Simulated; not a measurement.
The system is LaTe2.

```
CELL_PARAMETERS angstrom
4.55600 0.00000 0.00000
0.00000 4.55600 0.00000
0.00000 0.00000 9.17600
ATOMIC_POSITIONS crystal
La 0.00000 0.50000 0.72500
La 0.50000 0.00000 0.27500
Te 0.00000 0.50000 0.36200
Te 0.50000 0.00000 0.63800
Te 0.50000 0.50000 0.00000
Te 0.00000 0.00000 0.00000
```

* Program: an electronic-structure code
* Task: relaxation of cell and atoms
* Functional: LDA
* Potentials or basis: built-in PAW
* Cutoff: 420 eV (not typed: the program's choice for these potentials)
* k mesh: 6 × 6 × 3
* Occupations: fermi-dirac, width 0.05 eV
* Spin: no spin polarisation

At the start: volume 31.74 Å³/atom.

Question: How do energy, volume and symmetry change on relaxing?

Answer: It ends after 5 steps and the volume is 29.99 Å³/atom (-5.5 %); space group P4/nmm (No. 129, to 0.05 Å).

The path:
| step | energy change (eV) | largest force (eV/Å) | volume (Å³) |
| --- | --- | --- | --- |
| 1 | 0.0000 | 0.1193 | 190.47 |
| 2 | -0.0643 | 0.1434 | 173.51 |
| 3 | -0.1175 | 0.0016 | 180.59 |
| 4 | -0.1181 | 0.0031 | 179.97 |
| 5 | -0.1164 | 0.0031 | 179.97 |

Final structure:
```
La Te
1.0
     4.46447    0.00000    0.00000
     0.00000    4.46447    0.00000
     0.00000    0.00000    9.02939
La Te
2 4
Direct
  0.00000 0.50000 0.72633
  0.50000 0.00000 0.27367
  0.00000 0.50000 0.36487
  0.50000 0.00000 0.63513
  0.50000 0.50000 0.00000
  0.00000 0.00000 0.00000
```

Caveat: the plane-wave basis is chosen anew once the cell has moved, so the energies of steps on either side of that aren't comparable; the PAW data sets come from PBE, with cores solved anew for the run's functional, which leaves a small shift of forces and pressure.

The LDA cell relaxation behind this (6 atoms in its input) took 8.4 s on 2 threads of AMD EPYC 9R05 (Zen 5), with a peak memory of 0.62 GiB. The command was `dft run input.yaml --threads 2 --pin off --max-ram 5632MiB --backend cpu --events-out ev --progress --plain --runs-dir out`. The host was shared with other jobs. The program was a development build.
